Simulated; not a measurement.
# TiRh: equation of state with PBEsol

TiRh:

```xyz
2
Lattice="2.9880 0.0000 0.0000 0.0000 2.9880 0.0000 0.0000 0.0000 3.3500" Properties=species:S:1:pos:R:3 pbc="T T T"
Rh    0.0000    0.0000    0.0000
Ti    1.4940    1.4940    1.6750
```

```
Program             : unnamed code
Task                : equation of state
Functional          : PBEsol
Potentials or basis : built-in PAW
Cutoff              : 420 eV
Density cutoff      : 1680 eV
k mesh              : 9 × 9 × 8
Occupations         : fermi-dirac, width 0.05 eV
Spin                : no spin polarisation
```

The equilibrium volume is 14.45 Å³/atom and the bulk modulus at fixed shape and positions is 209 GPa. The pressure derivative of the bulk modulus is 4.4.

Energy against volume, from the lowest point:
| volume (Å³/atom) | energy (meV/atom) |
| --- | --- |
| 14.057 | 6.79 |
| 14.356 | 0.00 |
| 14.656 | 1.58 |
| 14.955 | 10.65 |
| 15.254 | 26.41 |
| 15.553 | 48.15 |
| 15.852 | 75.24 |

All runs of the series together: 5.3 s on 2 threads of Intel(R) Xeon(R) 6975P-C (Granite Rapids), with other jobs on the host.

Caveat: the cell was scaled at fixed shape and fractional positions, which overstates the stiffness of a crystal with free parameters, most of all of layers and chains.
